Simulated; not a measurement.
Crystal: ZrCl.

```
Zr Cl
1.0
     1.70500    0.98438    8.88667
    -1.70500    0.98438    8.88667
     0.00000   -1.96876    8.88667
Zr Cl
2 2
Direct
  0.87240 0.87240 0.87240
  0.12760 0.12760 0.12760
  0.62920 0.62920 0.62920
  0.37080 0.37080 0.37080
```

Base run:

```yaml
Program: an electronic-structure code
Functional: PBE
Dispersion: D3(BJ)
Potentials_or_basis: built-in PAW
Cutoff: "420 eV (not typed: the program's choice for these potentials)"
k_mesh: 9 × 9 × 9
Occupations: gaussian, width 0.01 eV
Spin: no spin polarisation
```

Its results: band gap on the k mesh none (metal or under the smearing width); pressure -2.4 GPa; largest force 5.483 eV/Å.

Task: The run is repeated on the same cell with these changes: dispersion from D3(BJ) to none; occupations from gaussian, width 0.01 eV to gaussian, width 0.02 eV. What comes out?

Result: Band gap on the k mesh none (metal or under the smearing width); pressure 0.2 GPa; largest force 5.470 eV/Å.

Caveats: forces of over 1 eV/Å show positions far from the minimum, so gaps and moduli don't describe the material at rest; pairwise dispersion overbinds metals, which lowers pressure and volume (some runs).

Wall times with 4 atoms in the input: PBE single point, 3.3 s; PBE+D3(BJ) single point, 3.8 s. They ran on 2 threads of Arm Neoverse V2. Each time covers all that its run computed. The hosts were shared, so the times are rough. The program was a development build.
